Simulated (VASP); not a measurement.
# GaHO2 (Pmn2_1) in VASP: settings compared

One crystal, GaHO2, is run at these levels: PBEsol+D3(BJ), vdW-DF-cx; tasks: relaxation of cell and atoms, atomic charges.

Everything below comes from runs of VASP 6.6.1. Logs are shortened: lines on timing, memory, paths and dates and some standing lists are left out, and cuts for length are marked.

**1. The structure**

It takes space group Pmn2_1 (No. 31, orthorhombic). The conventional cell has a = 2.965 Å, b = 4.334 Å, c = 4.900 Å, α = 90.00°, β = 90.00°, γ = 90.00°. Ga (site symmetry m) is surrounded by 6 O at 1.94 to 2.11 Å. O (site symmetry m) is surrounded by 1 H at 1.53 Å. Around O (site symmetry m) lie 1 H at 1.02 Å. H (site symmetry m) is surrounded by 1 O at 1.02 Å.

The cell comes from a database or a generator and needn't be the stable form of this composition.

**2. Relaxation of cell and atoms, PBEsol+D3(BJ), collinear spin, ferromagnetic start**

INCAR

```
SYSTEM = GaHO2
PREC     = Accurate       ! precision mode
ENCUT    = 600            ! plane-wave cutoff, eV
EDIFF    = 1E-6           ! SCF threshold, eV
ISMEAR   = -1             ! smearing method
SIGMA    = 0.1            ! smearing width, eV
LREAL    = .False.        ! projectors in reciprocal space
LASPH    = .True.         ! aspherical terms in the spheres
NELM     = 60             ! most SCF steps
ALGO     = Normal         ! electronic algorithm
ISIF     = 3              ! what is computed and relaxed
LWAVE    = .False.        ! write WAVECAR
LCHARG   = .False.        ! write CHGCAR
ISPIN    = 2              ! spin polarisation
MAGMOM   = 0.5 0.5 0 0 0 0 0 0 ! initial moments
LORBIT   = 11             ! projections on sites
GGA      = PS             ! functional
IVDW     = 12             ! dispersion correction
IBRION   = 2              ! ionic algorithm
NSW      = 60             ! ionic steps
EDIFFG   = -0.01          ! ionic threshold
```

GaHO2.cif

```cif
data_GaHO2
_cell_length_a 2.96465307
_cell_length_b 4.33355558
_cell_length_c 4.90006945
_cell_angle_alpha 90.00000000
_cell_angle_beta 90.00000000
_cell_angle_gamma 90.00000000
_space_group_name_H-M_alt 'Pmn2_1'
_space_group_name_Hall 'P 2ac -2'
_space_group_IT_number 31
loop_
_space_group_symop_operation_xyz
'x,y,z'
'-x+1/2,-y,z+1/2'
'-x,y,z'
'x+1/2,-y,z+1/2'
loop_
_atom_site_label
_atom_site_type_symbol
_atom_site_symmetry_multiplicity
_atom_site_Wyckoff_symbol
_atom_site_fract_x
_atom_site_fract_y
_atom_site_fract_z
_atom_site_occupancy
Ga1 Ga 2 a 0.0000000000 0.7752454800 0.0012510600 1
O1 O 2 a 0.5000000000 0.0088000100 0.8502560500 1
O2 O 2 a 0.5000000000 0.4950440100 0.1430453400 1
H1 H 2 a 0.0000000000 0.6949349600 0.5187475500 1
```

KPOINTS

```
Automatic mesh
0
Gamma
  9 6 6
  0 0 0
```

POSCAR

```
Ga O  H 
 1.0000000000000000
     2.9646530699999998    0.0000000000000000    0.0000000000000000
     0.0000000000000000    4.3335555799999996    0.0000000000000000
     0.0000000000000000    0.0000000000000000    4.9000694500000002
 Ga  O   H  
   2   4   2
Cartesian
  0.0000000000000000  3.3595693757237783  0.0061302808861170
  1.4823265349999999  0.9739862042762213  2.4561650058861169
  1.4823265349999997  0.0381353324395558  4.1663136952826729
  0.0000000000000002  4.2954202475604442  1.7162789702826728
  1.4823265349999997  2.1453007318810755  0.7009321004988630
  0.0000000000000002  2.1882548481189241  3.1509668254988634
  0.0000000000000000  3.0115392736450759  2.5418990220173474
  1.4823265349999999  1.3220163063549235  0.0918642970173478
```

Potentials or basis: VASP PAW PBE potentials, release 54 (Ga_d, O, H).

The run is started by

```console
ase convert -i cif -o vasp GaHO2.cif POSCAR
cat potpaw_PBE.54/Ga_d/POTCAR potpaw_PBE.54/O/POTCAR potpaw_PBE.54/H/POTCAR > POTCAR
mpirun -np 1 vasp_std > vasp.out
```

OUTCAR:

```text
SYSTEM = GaHO2
   PREC = Accurate
   ENCUT = 600
   EDIFF = 1E-6
   ISMEAR = -1
   LREAL = .False.
   LASPH = .True.
   NELM = 60
   ISIF = 3
   ISPIN = 2
   LORBIT = 11
   GGA = PS
   IVDW = 12
   IBRION = 2
   NSW = 60
   EDIFFG = -0.01
 IVDW          = 12

 ion  position               nearest neighbor table
   1  0.000  0.775  0.001-   3 1.94   3 1.94   4 1.95   5 2.04   5 2.04   6 2.11
   2  0.500  0.225  0.501-   4 1.94   4 1.94   3 1.95   6 2.04   6 2.04   5 2.11
   3  0.500  0.009  0.850-   1 1.94   1 1.94   2 1.95
   4  0.000  0.991  0.350-   2 1.94   2 1.94   1 1.95
   5  0.500  0.495  0.143-   8 1.02   1 2.04   1 2.04   2 2.11
   6  0.000  0.505  0.643-   7 1.02   2 2.04   2 2.04   1 2.11
   7  0.000  0.695  0.519-   6 1.02
   8  0.500  0.305  0.019-   5 1.02

  LATTYP: Found a simple orthorhombic cell.
 ALAT       =     2.9646530700
 B/A-ratio  =     1.4617412148
 C/A-ratio  =     1.6528306464

  Lattice vectors:

 A1 = (   2.9646530700,   0.0000000000,   0.0000000000)
 A2 = (   0.0000000000,   4.3335555800,   0.0000000000)
 A3 = (   0.0000000000,   0.0000000000,   4.9000694500)

Analysis of symmetry for initial positions (statically):
=====================================================================
 Subroutine PRICEL returns:
 Original cell was already a primitive cell.

 Routine SETGRP: Setting up the symmetry group for a
 simple orthorhombic supercell.

 Subroutine GETGRP returns: Found  4 space group operations
 (whereof  2 operations were pure point group operations)
 out of a pool of  8 trial point group operations.

The static configuration has the point symmetry C_1h.
 The point group associated with its full space group is C_2v.

Analysis of symmetry for dynamics (positions and initial velocities):
=====================================================================
 Subroutine PRICEL returns:
 Original cell was already a primitive cell.

 Routine SETGRP: Setting up the symmetry group for a
 simple orthorhombic supercell.

 Subroutine GETGRP returns: Found  4 space group operations
 (whereof  2 operations were pure point group operations)
 out of a pool of  8 trial point group operations.

The dynamic configuration has the point symmetry C_1h.
 The point group associated with its full space group is C_2v.

Analysis of structural, dynamic, and magnetic symmetry:
=====================================================================
 Subroutine PRICEL returns:
 Original cell was already a primitive cell.

 Routine SETGRP: Setting up the symmetry group for a
 simple orthorhombic supercell.

 Subroutine GETGRP returns: Found  4 space group operations
 (whereof  2 operations were pure point group operations)
 out of a pool of  8 trial point group operations.

[... 140 lines left out ...]
   AEXX    =    0.0000 exact exchange contribution
   IVDW    =    12    specifies the selected vdW correction
   LEPSILON=     F    determine dielectric tensor
   LRPA    =     F    only Hartree local field effects (RPA)
 conjugate gradient relaxation of ions
 spin polarized calculation
  energy-cutoff  :      600.00
  volume of cell :       62.95
 maximum number of plane-waves:      2126
 NGX is ok and might be reduce to    24
   NGX = 11   NGY = 17   NGZ = 19

--------------------------------------- Ionic step        1  -------------------------------------------

 number of electron      51.9999979 magnetization       0.0000037

 number of electron      51.9999979 magnetization      -0.0000031

 Free energy of the ion-electron system (eV)
  ---------------------------------------------------
  ext. energy  EPLUGINS =         0.00000000
  ---------------------------------------------------
  free energy    TOTEN  =       -47.17035024 eV

  energy without entropy =      -47.17035023  energy(sigma->0) =      -47.17035024

------------------------ aborting loop because EDIFF is reached ----------------------------------------

 Edisp (eV)   -1.02235

 E8    (eV) :    -0.5918
[... 127 lines left out ...]
  FREE ENERGIE OF THE ION-ELECTRON SYSTEM (eV)
  ---------------------------------------------------
  free  energy   TOTEN  =       -48.2065781530 eV

  energy  without entropy=      -48.2065781463  energy(sigma->0) =      -48.20657815

[... ionic steps 4 to 16 ...]

--------------------------------------- Ionic step       17  -------------------------------------------

 number of electron      51.9999993 magnetization      -0.0000000

 number of electron      51.9999993 magnetization       0.0000000
[... 91 lines left out ...]
--------------------------------------- Ionic step       19  -------------------------------------------

 number of electron      51.9999995 magnetization      -0.0000000

 Free energy of the ion-electron system (eV)
  ---------------------------------------------------
  ext. energy  EPLUGINS =         0.00000000
  ---------------------------------------------------
  free energy    TOTEN  =       -47.19016792 eV

  energy without entropy =      -47.19016792  energy(sigma->0) =      -47.19016792

 E-fermi :   5.5908     XC(G=0): -12.1790

 val. band max:        3.5679872609   @ k =   0.0000   0.0000   0.0000
 cond. band min:       7.1548152450   @ k =   0.0000   0.0000   0.0000
 fundamental gap:      3.5868279841
 Fermi energy:         5.5907906217

 spin component 1

 k-point     1 :       0.0000    0.0000    0.0000
  band No.  band energies     occupation
      1     -15.8296      1.00000
      2     -14.2141      1.00000
      3     -12.9397      1.00000
      4     -12.8877      1.00000
      5      -8.8805      1.00000
      6      -8.6936      1.00000
[... 829 lines left out ...]
     31      14.8617      0.00000
     32      15.9950      0.00000

 [... further k-points ...]

 spin component 2

 k-point     1 :       0.0000    0.0000    0.0000
  band No.  band energies     occupation
      1     -15.8296      1.00000
      2     -14.2141      1.00000
      3     -12.9397      1.00000
      4     -12.8877      1.00000
      5      -8.8805      1.00000
      6      -8.6936      1.00000
[... 870 lines left out ...]
  FREE ENERGIE OF THE ION-ELECTRON SYSTEM (eV)
  ---------------------------------------------------
  free  energy   TOTEN  =       -48.2340853530 eV

  energy  without entropy=      -48.2340853491  energy(sigma->0) =      -48.23408535

 reached required accuracy - stopping structural energy minimisation

 total charge

# of ion       s       p       d       tot
------------------------------------------
    1        0.667   0.745  10.260  11.672
    2        0.667   0.745  10.260  11.672
    3        1.547   3.523   0.000   5.069
    4        1.547   3.523   0.000   5.069
    5        1.550   3.554   0.000   5.104
    6        1.550   3.554   0.000   5.104
    7        0.505   0.114   0.000   0.618
    8        0.505   0.114   0.000   0.618
--------------------------------------------------
tot          8.537  15.870  20.520  44.927

 magnetization (x)

# of ion       s       p       d       tot
------------------------------------------
    1        0.000   0.000   0.000   0.000
    2        0.000   0.000   0.000   0.000
    3       -0.000  -0.000   0.000  -0.000
    4       -0.000  -0.000   0.000  -0.000
    5        0.000  -0.000   0.000  -0.000
    6        0.000  -0.000   0.000  -0.000
    7        0.000   0.000   0.000   0.000
    8        0.000   0.000   0.000   0.000
--------------------------------------------------
tot          0.000  -0.000   0.000  -0.000
```

Wall time 24 min (1 thread of Intel Xeon 6975P-C (Granite Rapids), shared host); peak memory 0.44 GiB.

What came out:

```
Free energy                                           : -48.2341 eV
Relaxed volume                                        : 7.70 Å³/atom
Relaxed cell                                          : a = 2.956 Å, b = 4.275 Å, c = 4.875 Å, α = 90.00°, β = 90.00°, γ = 90.00°
Space group after relaxing (to 0.05 Å)                : Pmn2_1 (No. 31)
Energy gained by relaxing                             : 5.2 meV/atom
Ionic steps                                           : 19
Pressure after relaxing                               : -0.1 GPa
Largest force after relaxing                          : 0.010 eV/Å
Band gap on the k mesh                                : 3.59 eV, direct
Net moment                                            : 0.00 μB per cell
Valence electrons inside the program's atomic spheres : Ga 11.67; O 5.07, 5.10; H 0.62
Dispersion energy per atom                            : -0.130 eV
```

Forces on the atoms (eV/Å):
```
Ga   0.000 -0.003 -0.002
Ga   0.000  0.003 -0.002
O    0.000  0.006  0.007
O    0.000 -0.006  0.007
O    0.000  0.001 -0.003
O    0.000 -0.001 -0.003
H    0.000  0.010 -0.002
H    0.000 -0.010 -0.002
```

Step by step:
```csv
step,energy change (eV),largest force (eV/Å),pressure (GPa),volume (Å³)
1,0.0000,0.5674,-1.24,62.95
2,0.0014,0.7946,-1.58,62.40
3,-0.0139,0.1767,-1.45,62.69
4,-0.0221,0.1335,0.54,62.01
5,-0.0228,0.1666,1.41,61.74
6,-0.0293,0.1435,0.90,61.73
7,-0.0332,0.1450,0.33,61.71
8,-0.0360,0.1276,-0.43,61.85
9,-0.0362,0.1571,-0.62,61.90
10,-0.0383,0.0884,-0.34,61.84
11,-0.0393,0.0907,-0.03,61.77
12,-0.0394,0.0909,-0.01,61.75
13,-0.0403,0.0398,0.01,61.72
14,-0.0406,0.0324,0.00,61.69
15,-0.0407,0.0315,-0.06,61.68
16,-0.0410,0.0230,0.04,61.65
17,-0.0412,0.0310,0.09,61.59
18,-0.0414,0.0108,-0.09,61.62
19,-0.0414,0.0098,-0.09,61.63
```

Final structure:
```
CELL_PARAMETERS angstrom
2.95641 0.00000 0.00000
0.00000 4.27542 0.00000
0.00000 0.00000 4.87546
ATOMIC_POSITIONS crystal
Ga 0.00000 0.76647 0.00176
Ga 0.50000 0.23353 0.50176
O 0.50000 0.01398 0.85566
O 0.00000 0.98602 0.35566
O 0.50000 0.48938 0.14305
O 0.00000 0.51062 0.64305
H 0.00000 0.71578 0.51283
H 0.50000 0.28422 0.01283
```

Caveat: the PAW data sets were made with another functional, which shifts forces and pressure a little.

**3. Atomic charges, vdW-DF-cx (cell strained at random at fixed volume)**

INCAR

```
PREC     = Accurate       # precision mode
ENCUT    = 520            # plane-wave cutoff, eV
EDIFF    = 1E-7           # SCF threshold, eV
ISMEAR   = 0              # smearing method
SIGMA    = 0.05           # smearing width, eV
LREAL    = F              # projectors in reciprocal space
LASPH    = T              # aspherical terms in the spheres
NELM     = 80             # most SCF steps
ALGO     = Fast           # electronic algorithm
ISIF     = 2              # what is computed and relaxed
LWAVE    = F              # write WAVECAR
LCHARG   = F              # write CHGCAR
GGA      = CX             # functional
LUSE_VDW = T            
AGGAC    = 0.0          
LORBIT   = 11             # projections on sites
```

KPOINTS

```
Automatic mesh
0
Gamma
  9 6 6
```

POSCAR

```
GaHO2
1.0
    2.9471950000      0.0394690000     -0.0772890000
    0.0576930000      4.3359940000     -0.0284030000
   -0.1277460000     -0.0321160000      4.9307410000
Ga O H
2 4 2
Direct
    0.0000000000      0.7752454800      0.0012510600
    0.5000000000      0.2247545200      0.5012510600
    0.5000000000      0.0088000100      0.8502560500
    0.0000000000      0.9911999900      0.3502560500
    0.5000000000      0.4950440100      0.1430453400
    0.0000000000      0.5049559900      0.6430453400
    0.0000000000      0.6949349600      0.5187475500
    0.5000000000      0.3050650400      0.0187475500
```

Potentials or basis: VASP PAW PBE potentials, release 64 (Ga_d, O, H).

The run is started by

```console
cat potpaw_PBE.64/Ga_d/POTCAR potpaw_PBE.64/O/POTCAR potpaw_PBE.64/H/POTCAR > POTCAR
mpirun -np 1 vasp_std > vasp.out
```

It took 3.7 min on 1 thread of Intel Xeon 6975P-C (Granite Rapids), shared host; peak memory 0.58 GiB.

The run converged. Its results:

```yaml
Free_energy: -32.0517 eV
Pressure: 2.6 GPa
Largest_force: 0.622 eV/Å
Band_gap_on_the_k_mesh: 3.36 eV, direct
Valence_electrons_inside_the_program's_atomic_spheres: Ga 11.66, 11.65; O 5.07, 5.12; H 0.66, 0.68
```

Forces in eV/Å, atoms in the order of the input:
```
Ga   0.277 -0.034  0.004
Ga   0.065 -0.024  0.097
O   -0.243  0.074 -0.110
O    0.032 -0.139  0.052
O   -0.017  0.498  0.372
O   -0.023 -0.067  0.063
H   -0.081  0.172 -0.129
H   -0.009 -0.481 -0.348
```

Stress tensor (GPa, compression positive):
```
 3.39 -2.61  4.54
-2.61  2.80  2.38
 4.54  2.38  1.74
```

Levels at points of the mesh, in eV from the valence-band top:
| k point | band 23 | band 24 | band 25 | band 26 | band 27 | band 28 | band 29 | band 30 |
| --- | --- | --- | --- | --- | --- | --- | --- | --- |
| (0.00, 0.00, 0.00) | -0.38 | -0.31 | -0.28 | 0.00 | 3.36 | 7.82 | 7.98 | 9.42 |
| (0.00, 0.50, 0.00) | -0.93 | -0.62 | -0.35 | -0.02 | 5.75 | 5.83 | 8.01 | 8.16 |
| (0.00, 0.00, 0.50) | -0.83 | -0.75 | -0.26 | -0.18 | 6.17 | 6.24 | 10.13 | 10.16 |
| (0.00, 0.50, 0.50) | -0.75 | -0.68 | -0.63 | -0.59 | 6.67 | 6.77 | 8.31 | 8.43 |

Caveat: the PAW data sets were made with another functional, which shifts forces and pressure a little.

**4. For comparison**

An earlier run on the cell as given: functional PBE; potentials or basis VASP PAW PBE potentials, release 64 (Ga_d, O, H); cutoff 520 eV; k mesh 9 × 6 × 6; occupations fermi-dirac, width 0.05 eV; no spin polarisation.

- Pressure: 8.6 GPa
- Largest force: 0.315 eV/Å
- Band gap on the k mesh: 3.41 eV, direct

**5. The runs side by side**

| task | level | potentials or basis | spin | cell | cutoff (eV) | smearing | gap on the mesh (eV) | pressure (GPa) | largest force (eV/Å) |
| --- | --- | --- | --- | --- | --- | --- | --- | --- | --- |
| relaxation of cell and atoms | PBEsol+D3(BJ) | VASP PAW PBE potentials, release 54 (Ga_d, O, H) | collinear, ferromagnetic start | relaxed | 600 | fermi-dirac 0.1 eV | 3.59 | -0.1 | 0.01 |
| atomic charges | vdW-DF-cx | VASP PAW PBE potentials, release 64 (Ga_d, O, H) | off | cell strained at random at fixed volume | 520 | gaussian 0.05 eV | 3.36 | 2.6 | 0.62 |
| single point | PBE | VASP PAW PBE potentials, release 64 (Ga_d, O, H) | off | as given | 520 | fermi-dirac 0.05 eV | 3.41 | 8.6 | 0.31 |

Alike in all rows: k mesh 9 × 6 × 6.

Caveats: the PAW data sets were made with another functional, which shifts forces and pressure a little (some runs).

Total energies depend on the potentials used, so only differences within one code and one set of settings carry meaning.
